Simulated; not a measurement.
# PtS (P4_2/mmc): further runs

Aim: see how the results for PtS move with the level of theory and the settings. Levels: PBEsol, PBEsol+U. Tasks: band structure, density of states.

Everything below comes from runs of the program. Logs are shortened: lines on timing, memory, paths and dates and some standing lists are left out, and cuts for length are marked.

## (1) The structure

The structure is tetragonal, space group P4_2/mmc (No. 131). The conventional cell has a = 3.494 Å, b = 3.494 Å, c = 6.116 Å, α = 90.00°, β = 90.00°, γ = 90.00°. Pt (site symmetry mmm) has 4 S at 2.32 Å as nearest neighbours. S (site symmetry -4m2) has 4 Pt at 2.32 Å as nearest neighbours.

The cell comes from a database or a generator and needn't be the stable form of this composition.

## (2) Band structure, PBEsol

Contents of input.yaml:

```yaml
crystal:
  lattice:
    - [3.49446173, 0.0, 0.0]
    - [0.0, 3.49446173, 0.0]
    - [0.0, 0.0, 6.11629389]
  atoms:
    - { symbol: Pt, position: [0.0, 0.5, 0.0] }
    - { symbol: Pt, position: [0.5, 0.0, 0.5] }
    - { symbol: S, position: [0.0, 0.0, 0.25] }
    - { symbol: S, position: [0.0, 0.0, 0.75] }
kpoints:
  mp_grid: { grid: [6, 6, 4] }
  band_path:
    path:
      - [0.0, 0.0, 0.0]
      - [0.0, 0.5, 0.0]
      - [0.5, 0.5, 0.0]
      - [0.0, 0.0, 0.0]
      - [0.0, 0.0, 0.5]
      - [0.0, 0.5, 0.5]
      - [0.5, 0.5, 0.5]
      - [0.0, 0.0, 0.5]
    npoints: 10
scf:
  occupations: { method: fermi_dirac, width: 0.05 }
hamiltonian:
  xc: pbesol
  pseudopotentials: { kind: all_electron, lapw: { basis_error: 0.002 } }
output:
  forces: true
  stress: true
  eigenvalues: true
```

Potentials or basis: all-electron LAPW, scalar-relativistic.

On the command line:

```bash
dft run input.yaml --threads 2 --pin off --max-ram 8192MiB --backend cpu --events-out ev --progress --plain --runs-dir out
```

The program printed:

```text
Warning: RAYON_NUM_THREADS=2 ignored (pool sized by the plan → 2); use --threads N
LAPW: plane waves up to 8.587 Å⁻¹, error target 2.0e-3 eV per atom; small_component_spin mean_spin; S in spheres of 1.001 Å, 14 of its electrons in bands, Dirac shells []; Pt in spheres of 1.321 Å, 42 of its electrons in bands, Dirac shells [] (how accurate: hamiltonian.pseudopotentials.lapw.basis_error, Limitations)
Engine: dft, aarch64-unknown-linux-gnu
Pseudopotentials: kind: all_electron
Pseudopotential: Pt, LAPW, valence charge 42, lapw/all_electron/scalar/gaussian/Pt, Koelling and Harmon's equation, gaussian nucleus
Pseudopotential: S, LAPW, valence charge 14, lapw/all_electron/scalar/gaussian/S, Koelling and Harmon's equation, gaussian nucleus
Functional definition: PBEsol
  exchange = pbesol_x
  correlation = pbesol_c
Crystal: 4 atoms, lattice volume = 74.688 Å³
Basis set: ecut = 280.9593894356547 eV, 797 PW (Γ), exchange–correlation at level 2
Bands: 68, of which v1, the nominal top of the filled ones, is band 56 counted from 1 (55 counted from 0)
Symmetry: 16 space group operations
Space group: P42/mmc (ITA 131), of the structure as read, at distance tolerance 4.2e-5 Å
k-points: 30 of 144
Non-local potential: Pt, projectors of the file, none
Non-local potential: S, projectors of the file, none
Initial density: superposition of atomic densities (chi_scale 0.1, normalization cell, long waves kept (reshape's long-wave potential 0.00 eV rms))
Initial wavefunctions: plane waves of lowest kinetic energy (no species holds an atomic orbital)
Functional: x = pbesol(κ = 0.804, μ = 0.12345679012345678), c = pbesol(β = 0.046)
iter 1 solved again at ethr=9.38e-4 eV; its pass at ethr=1.00e-1 eV (dr2=1.05e0 eV) is discarded
SCF iter   1: F=—  HF=-1023330.198493 eV  |F-HF|=—  |Δ(HF+E_count)|=         —  Δρ=4.03e-2  dr2=1.05e0  ethr=9.38e-4  ⟨swp⟩=2.1  Hψ=12896  notcnv=0
preconditioner: auto → Resta (q_TF=auto, 2.919 Å⁻¹)  ε∞=5.1  [insulator: Δε(μ)=0.523 eV  Ē_g=12.006 eV  σ=0.050 eV  W_gap=0.99  n_scr=36 (ndim 8)  ℏωp=24.3 eV  f_vac=0.181  D(μ)=0.01/eV (n_scr^D=0)  ε∞_Penn≈5.1]
SCF iter   2: F=—  HF=-1023329.446876 eV  |F-HF|=—  |Δ(HF+E_count)|=   7.52e-1  Δρ=2.05e-2  dr2=3.51e-1  ethr=9.38e-4  ⟨swp⟩=3.0  Hψ=6206  notcnv=0  defer=1
SCF iter   3: F=—  HF=-1023329.171707 eV  |F-HF|=—  |Δ(HF+E_count)|=   2.75e-1  Δρ=1.24e-2  dr2=6.17e-2  ethr=3.14e-4  ⟨swp⟩=2.0  Hψ=6060  notcnv=0
SCF iter   4: F=—  HF=-1023329.156343 eV  |F-HF|=—  |Δ(HF+E_count)|=         —  Δρ=3.64e-3  dr2=9.19e-3  ethr=5.51e-5  ⟨swp⟩=2.0  Hψ=5704  notcnv=0
the basis was enlarged: its passes take 1.2 MiB over the memory plan, 2 of 2 planned eigensolver slots
SCF iter   5: F=—  HF=-1023329.153707 eV  |F-HF|=—  |Δ(HF+E_count)|=   2.64e-3  Δρ=1.43e-3  dr2=1.83e-3  ethr=8.20e-6  ⟨swp⟩=2.0  Hψ=5706  notcnv=0
SCF iter   6: F=—  HF=-1023329.153791 eV  |F-HF|=—  |Δ(HF+E_count)|=   8.33e-5  Δρ=4.34e-4  dr2=1.94e-4  ethr=1.63e-6  ⟨swp⟩=2.0  Hψ=5703  notcnv=0
iter 7 solved again at ethr=1.12e-8 eV; its pass at ethr=1.74e-7 eV (dr2=1.26e-5 eV) is discarded
SCF iter   7: F=—  HF=-1023329.153875 eV  |F-HF|=—  |Δ(HF+E_count)|=   8.44e-5  Δρ=1.17e-4  dr2=1.25e-5  ethr=1.12e-8  ⟨swp⟩=2.0  Hψ=9942  notcnv=0
SCF iter   8: F=—  HF=-1023329.153884 eV  |F-HF|=—  |Δ(HF+E_count)|=   9.26e-6  Δρ=3.77e-5  dr2=1.34e-6  ethr=1.12e-8  ⟨swp⟩=3.0  Hψ=5893  notcnv=0
SCF iter   9: F=-1023329.153885 eV  HF=-1023329.153885 eV  |F-HF|=6.03e-8  |Δ(HF+E_count)|=   7.72e-7  Δρ=1.03e-5  dr2=9.31e-8  ethr=1.19e-9  ⟨swp⟩=3.0  Hψ=5958  notcnv=0
SCF 1 converged in 9 iterations: F = -1023329.153885 eV  dr2 = 9.31e-8
NSCF: frozen V_eff on 71 k-points
SCF converged after 9 iterations
Free energy (F): -1023329.153885 eV
Harris-Foulkes:  -1023329.153885 eV  (|F-HF|=6.03e-8)
Internal energy: -1023329.153653 eV  (E = F + TS)
E sigma→0 (E₀):  -1023329.153769 eV
Entropy (-TS):   -0.000232 eV (-0.058 meV/atom)
Fermi energy:    15.033809 eV
--- Per-component energies (eV) ---
  E_band       = -10081.172140
  E_kinetic    = 1159135.602746
  E_xc         = -20467.681037
  E_electrostatic = -2161997.075362  (all electrons and nuclei)
  E_smearing   = -0.000232  (= −TS)
  E_closure    = 0.000000  (closes the sum)
  E_atoms      = -1023304.690450  (free atoms, spherical and without spin; not in F)
  Σ components = -1023329.153885   (vs F -1023329.153885, Δ=0.00e0)
  Basis errors (estimates in eV, not in F): energy 9.4e-4 per atom: plane waves 8.5e-4 (5.1e-4 summed), levels above the bands 2.3e-101, relativity 2.9e-8, radial functions 8.3e-5, core shells 4.7e-7; eigenvalues (radial functions only) 3.8e-6; not estimated: angular momenta, meshes, grids; target (lapw.basis_error) 2.0e-3; muffin-tin radii S 1.001 Å, Pt 1.321 Å
--- Forces (eV/Å), atoms counted from 1 ---
  atom   1  Pt    -0.00000000    -0.00000000     0.00000000
  atom   2  Pt     0.00000000     0.00000000     0.00000000
  atom   3  S      0.00000000     0.00000000     0.00000000
  atom   4  S      0.00000000     0.00000000     0.00000000
  max |Σ_I F_I| component: 1.42e-29 eV/Å
--- Stress (GPa, compression-positive) ---
       -2.383971       0.000000       0.000000
        0.000000      -2.383971       0.000000
        0.000000       0.000000      -3.919850
  P = ⅓ Tr σ = -2.8959 GPa (-28.959 kbar)
--- Band table (eV; the first three rows and the last of 30) ---
  k-point 0: bands = ["-288.1370", "-288.1370", "-287.9885", "-287.9885", "-287.9031", "-287.9031", "-287.8769", "-287.8769", "-287.8681", "-287.8681", "-191.4077", "-191.4077", "-136.4968", "-136.4968", "-136.4667", "-136.4667", "-136.4667", "-136.4667", "-83.3832", "-83.3831", "-52.0652", "-52.0652", "-52.0631", "-52.0631", "-51.9412", "-51.9412", "-51.8401", "-51.8401", "-51.8261", "-51.8261", "-51.7989", "-51.7989", "-51.7962", "-51.7962", "-37.8804", "-37.8804", "-37.7985", "-37.7888", "-37.0723", "-37.0723", "-0.5907", "1.5829", "5.9623", "8.5405", "8.5405", "10.5233", "11.4457", "11.8691", "12.0791", "12.0791", "12.6215", "12.6215", "12.6617", "12.8873", "12.9676", "13.3416", "18.2219", "18.2219", "18.3397", "19.8884", "21.7081", "21.8483", "22.3116", "22.3116", "24.7696", "25.5749", "27.2698", "28.0919"]
  k-point 1: bands = ["-288.1370", "-288.1370", "-287.9885", "-287.9885", "-287.9031", "-287.9031", "-287.8769", "-287.8769", "-287.8681", "-287.8681", "-191.4077", "-191.4077", "-136.4968", "-136.4968", "-136.4667", "-136.4667", "-136.4667", "-136.4667", "-83.3832", "-83.3831", "-52.0652", "-52.0652", "-52.0631", "-52.0631", "-51.9412", "-51.9412", "-51.8401", "-51.8401", "-51.8261", "-51.8261", "-51.7989", "-51.7989", "-51.7962", "-51.7962", "-37.8804", "-37.8804", "-37.7971", "-37.7902", "-37.0723", "-37.0723", "-0.3721", "1.0881", "6.7718", "8.5713", "8.5713", "10.0181", "11.4765", "11.4765", "11.5740", "11.7337", "12.7036", "12.7045", "12.9208", "12.9612", "13.5668", "13.5668", "17.3042", "17.3042", "19.1453", "20.2304", "21.5654", "21.5879", "23.4496", "23.4496", "24.8670", "25.5819", "27.5226", "27.7021"]
  k-point 2: bands = ["-288.1370", "-288.1370", "-287.9885", "-287.9885", "-287.9031", "-287.9031", "-287.8769", "-287.8769", "-287.8681", "-287.8681", "-191.4077", "-191.4077", "-136.4968", "-136.4968", "-136.4667", "-136.4667", "-136.4667", "-136.4667", "-83.3831", "-83.3831", "-52.0652", "-52.0652", "-52.0631", "-52.0631", "-51.9412", "-51.9412", "-51.8401", "-51.8401", "-51.8261", "-51.8261", "-51.7989", "-51.7989", "-51.7962", "-51.7962", "-37.8804", "-37.8804", "-37.7937", "-37.7937", "-37.0723", "-37.0723", "0.2452", "0.2452", "8.4620", "8.4620", "8.6043", "8.6043", "11.1774", "11.1774", "11.7545", "11.7545", "12.5461", "12.5461", "12.8107", "12.8107", "14.4647", "14.4647", "16.2794", "16.2794", "20.3855", "20.3855", "21.2270", "21.2270", "24.9956", "24.9956", "25.2296", "25.2296", "26.5308", "26.5308"]
  k-point 29: bands = ["-288.1370", "-288.1370", "-287.9885", "-287.9885", "-287.9031", "-287.9031", "-287.8769", "-287.8769", "-287.8681", "-287.8681", "-191.4077", "-191.4077", "-136.4968", "-136.4968", "-136.4667", "-136.4667", "-136.4667", "-136.4667", "-83.3826", "-83.3826", "-52.0652", "-52.0652", "-52.0632", "-52.0632", "-51.9412", "-51.9412", "-51.8401", "-51.8401", "-51.8261", "-51.8261", "-51.7989", "-51.7989", "-51.7962", "-51.7962", "-37.9005", "-37.9005", "-37.7902", "-37.7902", "-37.0843", "-37.0843", "1.2275", "1.2275", "8.3722", "8.3722", "9.0607", "9.0607", "9.1529", "9.1529", "11.9265", "11.9265", "12.4300", "12.4300", "13.6787", "13.6787", "14.5596", "14.5596", "16.4589", "16.4589", "18.0586", "18.0586", "20.6637", "20.6637", "23.4433", "23.4433", "26.2777", "26.2777", "26.9148", "26.9148"]
```

Run time: 40 s. Hardware: 2 threads of Arm Neoverse V1, shared host; peak memory 0.5 GiB.

What came out:

* Free energy: -1023329.1539 eV
* Pressure: -2.9 GPa
* Band gap on the k mesh: 0.45 eV, direct
* Band gap along the path: 0.45 eV, direct

Stress tensor (GPa, compression positive):
```
-2.38  0.00  0.00
 0.00 -2.38  0.00
 0.00  0.00 -3.92
```

Levels at the corners of the path, in eV from the valence-band top:
```csv
point,band 53,band 54,band 55,band 56,band 57,band 58,band 59,band 60
Γ,-2.10,-1.88,-1.80,-1.42,3.46,3.46,3.57,5.12
X,-2.08,-0.92,-0.43,-0.32,1.30,2.66,2.80,4.93
M,-2.28,-1.87,0.00,0.00,0.45,1.25,4.26,5.81
Γ,-2.10,-1.88,-1.80,-1.42,3.46,3.46,3.57,5.12
Z,-1.96,-1.96,-0.30,-0.30,1.51,1.51,5.62,5.62
R,-1.98,-1.85,-1.81,-0.52,2.11,3.50,3.76,5.58
A,-1.09,-1.09,-0.21,-0.21,1.69,1.69,3.29,3.29
Z,-1.96,-1.96,-0.30,-0.30,1.51,1.51,5.62,5.62
```

Caveat: spin-orbit coupling is left out, which moves the levels of the heavy elements.

## (3) Band structure, PBEsol, spin-orbit coupling, no magnetisation

input.yaml, as its differences from that of step 2:

```diff
@@ -28,2 +28,5 @@
   pseudopotentials: { kind: all_electron, lapw: { basis_error: 0.002 } }
+magnetization:
+  noncollinear: true
+  spin_orbit: true
 output:
```

Potentials or basis: all-electron LAPW, relativistic spinors.

On the command line:

```bash
dft run input.yaml --threads 2 --pin off --max-ram 8192MiB --backend cpu --events-out ev --progress --plain --runs-dir out
```

The program printed:

```text
Warning: RAYON_NUM_THREADS=2 ignored (pool sized by the plan → 2); use --threads N
[... 75 lines left out ...]
  k-point 29: bands = ["-297.7727", "-297.7727", "-297.7727", "-297.7727", "-297.6316", "-297.6316", "-297.6316", "-297.6316", "-280.9763", "-280.9763", "-280.9763", "-280.9763", "-280.8269", "-280.8269", "-280.8269", "-280.8269", "-280.7835", "-280.7835", "-280.7835", "-280.7835", "-191.3860", "-191.3860", "-191.3860", "-191.3860", "-137.2988", "-137.2988", "-137.2988", "-137.2988", "-136.0483", "-136.0483", "-136.0483", "-136.0483", "-136.0293", "-136.0293", "-136.0293", "-136.0293", "-83.2206", "-83.2206", "-83.2206", "-83.2206", "-53.6840", "-53.6840", "-53.6840", "-53.6840", "-53.5117", "-53.5117", "-53.5117", "-53.5117", "-53.4625", "-53.4625", "-53.4625", "-53.4625", "-50.2510", "-50.2510", "-50.2510", "-50.2510", "-50.1189", "-50.1189", "-50.1189", "-50.1189", "-50.0220", "-50.0220", "-50.0220", "-50.0220", "-49.9916", "-49.9916", "-49.9916", "-49.9916", "-48.5897", "-48.5897", "-48.5897", "-48.5897", "-33.8485", "-33.8485", "-33.8485", "-33.8485", "-33.3179", "-33.3179", "-33.3179", "-33.3179", "1.2299", "1.2299", "1.2299", "1.2299", "8.3497", "8.3497", "8.3497", "8.3497", "8.8835", "8.8835", "8.8835", "8.8835", "9.2378", "9.2378", "9.2378", "9.2378", "11.7977", "11.7977", "11.7977", "11.7977", "12.3044", "12.3044", "12.3044", "12.3044", "13.7080", "13.7080", "13.7080", "13.7080", "14.6603", "14.6603", "14.6603", "14.6603", "16.5102", "16.5102", "16.5102", "16.5102", "18.0305", "18.0305", "18.0305", "18.0305", "20.6721", "20.6721", "20.6721", "20.6721", "23.4432", "23.4432", "23.4432", "23.4432", "26.2468", "26.2468", "26.2468", "26.2468", "26.9020", "26.9020", "26.9020", "26.9020"]
```

Wall time 6.9 min (2 threads of Arm Neoverse V1, shared host); peak memory 1.2 GiB.

What came out:

```
Free energy             : -1025140.7976 eV
Pressure                : -2.9 GPa
Band gap on the k mesh  : 0.38 eV, direct
Band gap along the path : 0.38 eV, direct
```

Levels at the corners of the path, in eV from the valence-band top:
| point | band 110 | band 111 | band 112 | band 113 | band 114 | band 115 |
| --- | --- | --- | --- | --- | --- | --- |
| Γ | -1.74 | -1.66 | -1.66 | 3.08 | 3.08 | 3.39 |
| X | -0.49 | -0.41 | -0.41 | 1.04 | 1.04 | 2.47 |
| M | -0.25 | 0.00 | 0.00 | 0.38 | 0.38 | 0.99 |
| Γ | -1.74 | -1.66 | -1.66 | 3.08 | 3.08 | 3.39 |
| Z | -0.47 | -0.47 | -0.47 | 1.33 | 1.33 | 1.33 |
| R | -1.85 | -0.55 | -0.55 | 1.91 | 1.91 | 3.33 |
| A | -0.34 | -0.34 | -0.34 | 1.51 | 1.51 | 1.51 |
| Z | -0.47 | -0.47 | -0.47 | 1.33 | 1.33 | 1.33 |

PBEsol gaps usually lie below the measured ones, often by a third to a half.

## (4) Density of states, PBEsol

Contents of input.yaml:

```yaml
crystal:
  lattice:
    - [3.49446173, 0.0, 0.0]
    - [0.0, 3.49446173, 0.0]
    - [0.0, 0.0, 6.11629389]
  atoms:
    - { symbol: Pt, position: [0.0, 0.5, 0.0] }
    - { symbol: Pt, position: [0.5, 0.0, 0.5] }
    - { symbol: S, position: [0.0, 0.0, 0.25] }
    - { symbol: S, position: [0.0, 0.0, 0.75] }
kpoints:
  mp_grid: { grid: [8, 8, 5] }
scf:
  occupations: { method: fermi_dirac, width: 0.05 }
hamiltonian:
  xc: pbesol
  pseudopotentials: { kind: all_electron, lapw: { basis_error: 0.002 } }
output:
  forces: true
  stress: true
  eigenvalues: true
  dos: { projected: false, de: 0.1, e_range: [-14, 10] }
```

Potentials or basis: all-electron LAPW, scalar-relativistic.

On the command line:

```bash
dft run input.yaml --threads 2 --pin off --max-ram 8192MiB --backend cpu --events-out ev --progress --plain --runs-dir out
```

The program printed:

```text
Warning: RAYON_NUM_THREADS=2 ignored (pool sized by the plan → 2); use --threads N
[... 64 lines left out ...]
  k-point 2: bands = ["-288.1402", "-288.1402", "-287.9919", "-287.9919", "-287.9068", "-287.9068", "-287.8809", "-287.8809", "-287.8722", "-287.8722", "-191.4114", "-191.4114", "-136.5006", "-136.5006", "-136.4704", "-136.4704", "-136.4704", "-136.4704", "-83.3866", "-83.3866", "-52.0684", "-52.0684", "-52.0663", "-52.0663", "-51.9448", "-51.9448", "-51.8438", "-51.8438", "-51.8299", "-51.8299", "-51.8030", "-51.8030", "-51.8003", "-51.8003", "-37.8830", "-37.8830", "-37.7979", "-37.7948", "-37.0769", "-37.0769", "-0.0450", "0.5720", "7.7450", "8.5962", "8.5962", "9.1584", "11.2252", "11.2252", "11.7088", "11.7387", "12.5491", "12.6572", "12.7612", "12.8556", "14.2529", "14.2529", "16.5119", "16.5119", "19.9515", "20.5143", "21.2613", "21.3623", "24.5777", "24.5777", "25.0502", "25.4129", "26.8973", "26.8973"]
  k-point 44: bands = ["-288.1402", "-288.1402", "-287.9919", "-287.9919", "-287.9068", "-287.9068", "-287.8809", "-287.8809", "-287.8722", "-287.8722", "-191.4114", "-191.4114", "-136.5006", "-136.5006", "-136.4704", "-136.4704", "-136.4704", "-136.4704", "-83.3861", "-83.3861", "-52.0683", "-52.0683", "-52.0664", "-52.0664", "-51.9448", "-51.9448", "-51.8438", "-51.8438", "-51.8299", "-51.8299", "-51.8030", "-51.8030", "-51.8003", "-51.8003", "-37.9039", "-37.9022", "-37.7928", "-37.7928", "-37.0892", "-37.0884", "1.1995", "1.2522", "8.2497", "8.2497", "8.9474", "9.1710", "9.3381", "9.3381", "11.7196", "12.1590", "12.4259", "12.4259", "13.5365", "13.5365", "14.5968", "14.5968", "16.0157", "16.9816", "17.4484", "18.6998", "20.6500", "20.6500", "23.5970", "23.5970", "25.1006", "26.1752", "27.4510", "27.6174"]
```

Wall time 53 s (2 threads of Intel Xeon at 2.50GHz (Skylake/Cascade Lake), shared host); peak memory 0.63 GiB.

Results:

```
Free energy            : -1023329.1613 eV
Pressure               : -3.0 GPa
Band gap on the k mesh : 0.45 eV, direct
```

Levels at points of the mesh, in eV from the valence-band top:
```tsv
k point	band 53	band 54	band 55	band 56	band 57	band 58	band 59	band 60
(0.00, 0.00, 0.00)	-2.10	-1.88	-1.80	-1.42	3.46	3.46	3.57	5.12
(0.00, -0.50, 0.00)	-2.08	-0.92	-0.43	-0.32	1.31	2.66	2.80	4.93
(-0.50, -0.50, 0.00)	-2.28	-1.87	0.00	0.00	0.45	1.25	4.26	5.81
```

States per cell in windows of 1 eV (zero at the valence-band top; states under -8 eV left out):
| from (eV) | total |
| --- | --- |
| -8.0 | 1.48 |
| -7.0 | 3.65 |
| -6.0 | 2.85 |
| -5.0 | 2.30 |
| -4.0 | 2.02 |
| -3.0 | 7.80 |
| -2.0 | 5.19 |
| -1.0 | 2.52 |
| 0.0 | 0.15 |
| 1.0 | 1.77 |
| 2.0 | 2.15 |
| 3.0 | 1.04 |
| 4.0 | 1.15 |
| 5.0 | 1.89 |
| 6.0 | 1.86 |
| 7.0 | 2.00 |

Caveat: spin-orbit coupling is left out, which moves the levels of the heavy elements; an odd mesh through Γ misses points on the zone boundary, where band edges often lie.

(Continued in part 2 of 2.)
